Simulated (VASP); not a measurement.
# ZnCdS2 in VASP: how settings move the PBE single point

The PBE single point of ZnCdS2 in the database structure, under +0.3 % equal strain in all directions is repeated with altered inputs. Which of them can be trusted?

The runs shown are made with VASP 6.6.1. PAW datasets, plane waves. No spin polarisation and no zero-point or thermal motion.

## 1. The structure to begin with

The cell comes from an earlier relaxation with r2SCAN in another program, then strained, with the atoms relaxed again.

The symmetry is P-4m2 (No. 115, tetragonal); conventional cell a = 3.971 Å, c = 5.721 Å, 22.55 Å³ an atom. Zn has 4 S at 2.36 Å; Cd has 4 S at 2.54 Å; S has 2 Zn at 2.36 Å and 2 Cd at 2.54 Å.

Structure file:

```xyz
4
Lattice="3.9709 0.0000 0.0000 0.0000 3.9709 0.0000 0.0000 0.0000 5.7208" Properties=species:S:1:pos:R:3 pbc="T T T"
Zn    0.0000    0.0000    2.8604
Cd    1.9855    1.9855    0.0000
S     1.9855    0.0000    1.5781
S     0.0000    1.9855    4.1427
```

## 2. Baseline

INCAR reads:

```
ENCUT = 520.000000
SIGMA = 0.020000
EDIFF = 1.00e-07
GGA = PE
PREC = Accurate
IBRION = -1
ISIF = 2
ISMEAR = -1
NBANDS = 26
NELM = 120
NSW = 0
LASPH = .TRUE.
LCHARG = .FALSE.
LWAVE = .FALSE.
LREAL = .FALSE.
```

KPOINTS reads:

```
KPOINTS created by Atomic Simulation Environment
0
Gamma
6 6 4
0 0 0
```

POSCAR reads:

```
Zn Cd S
 1.0000000000000000
     3.9709376802000000    0.0000000000000000    0.0000000000000000
     0.0000000000000000    3.9709376802000000    0.0000000000000000
     0.0000000000000000    0.0000000000000000    5.7208389477999999
 Zn  Cd  S
   1   1   2
Cartesian
  0.0000000000000000  0.0000000000000000  2.8604194739000004
  1.9854688401000000  1.9854688401000000  0.0000000000000000
  1.9854688401000000  0.0000000000000000  1.5781203950281208
 -0.0000000000000000  1.9854688401000000  4.1427185527718802
```

A file KPOINTS_OPT adds named points for the levels; it doesn't enter the self-consistent loop.

Potentials: the recommended PBE PAW datasets, 36 valence electrons.

Run with:

```console
mpirun -np 1 vasp_std
```

## 3. Try 1

INCAR reads:

```
ENCUT = 520.000000
SIGMA = 0.020000
EDIFF = 1.00e-07
PREC = Accurate
IBRION = -1
ISIF = 2
ISMEAR = -1
NBANDS = 26
NSW = 0
LASPH = .TRUE.
LCHARG = .FALSE.
LWAVE = .FALSE.
LREAL = .FALSE.
METAGGA = RSCAN
NELM = 95
```

KPOINTS is that of step 2.

POSCAR is that of step 2.

## 4. Try 2

Changes to INCAR since step 2:

```diff
@@ -9,3 +9,2 @@
 NBANDS = 26
-NELM = 120
 NSW = 0
@@ -15 +14,3 @@
 LREAL = .FALSE.
+ALGO = All
+NELM = 100
```

KPOINTS is that of step 2.

POSCAR is that of step 2.

## 5. Try 3

INCAR reads:

```
ENCUT = 520.000000
EDIFF = 1.00e-07
GGA = PE
PREC = Accurate
IBRION = -1
ISIF = 2
NBANDS = 26
NELM = 120
NSW = 0
LASPH = .TRUE.
LCHARG = .FALSE.
LWAVE = .FALSE.
LREAL = .FALSE.
ALGO = Fast
ISMEAR = 1
SIGMA = 0.1
```

KPOINTS is that of step 2.

POSCAR is that of step 2.

## 6. Try 4

Changes to INCAR since step 2:

```diff
@@ -9,3 +9,2 @@
 NBANDS = 26
-NELM = 120
 NSW = 0
@@ -15 +14,3 @@
 LREAL = .FALSE.
+NELM = 78
+ICHARG = 1
```

KPOINTS is that of step 2.

POSCAR is that of step 2.

**Question.** What will these runs give? Wanted: for each run, changed; ending; energy change; pressure; electronic steps; usable.

As calculated:

| run | changed | ending | energy change (meV/atom) | pressure (GPa) | gap on the mesh (eV; negative: overlap) | electronic steps | time | usable |
| --- | --- | --- | --- | --- | --- | --- | --- | --- |
| ref. | – | converged | 0 | 1.3 | 1.42 | 15 | 61 s | yes |
| 1 | METAGGA = RSCAN, NELM = 95 | converged | – | -0.8 | 1.87 | 17 | 3.4 min | yes |
| 2 | ALGO = All, NELM = 100 | converged | 0.0 | 1.3 | 1.42 | 18 | 57 s | yes |
| 3 | ALGO = Fast, ISMEAR = 1, SIGMA = 0.1 | converged | 0.0 | 1.3 | 1.42 | 19 | 71 s | yes |
| 4 | ICHARG = 1 | converged | 0.0 | 1.3 | 1.42 | 15 | 56 s | yes |

What this shows: Of 4 altered inputs, 4 gave usable results.

Cost: 5 timed runs behind this (inputs of 4 atoms) needed 56 s to 3.4 min of wall time each (median 61 s), on one MPI rank of Intel Xeon Platinum 8488C. Of these: PBE single point, 61 s. The hosts were shared with other jobs, which can slow a run.
